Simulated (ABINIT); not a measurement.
Crystal: SiO2.

```
CELL_PARAMETERS angstrom
4.23317 0.00000 0.00000
0.00000 4.23317 0.00000
0.00000 0.00000 2.69349
ATOMIC_POSITIONS crystal
Si 0.00000 0.00000 0.00000
Si 0.50000 0.50000 0.50000
O 0.80684 0.19316 0.50000
O 0.30684 0.30684 0.00000
O 0.19316 0.80684 0.50000
O 0.69316 0.69316 0.00000
```

The cell comes from a database or a generator and needn't be the stable form of this composition.

Base run:

* Program: ABINIT 10.8.3 (patched build)
* Functional: PBE
* Potentials or basis: SG15 NC PBE v1.2
* Cutoff: 1088 eV
* k mesh: 4 × 4 × 8
* Occupations: fermi-dirac, width 0.05 eV
* Spin: no spin polarisation

Its results: band gap on the k mesh 5.12 eV, direct; largest force 0.071 eV/Å.

The run is repeated on the same cell with these changes: functional from PBE to LDA; potentials or basis from SG15 NC PBE v1.2 to PseudoDojo NC SR LDA v0.4.1 standard; cutoff from 1088 eV to 952 eV. What comes out?

Band gap on the k mesh 5.05 eV, direct; largest force 0.190 eV/Å.

Wall times with 6 atoms in the input: LDA single point, 13 s on 4 MPI ranks of Intel Xeon 6975P-C (Granite Rapids); PBE single point, 15 s on 4 MPI ranks of Arm Neoverse V2. The times give a sense of scale, and aren't a controlled comparison. The hosts were shared with other jobs, which can slow a run.
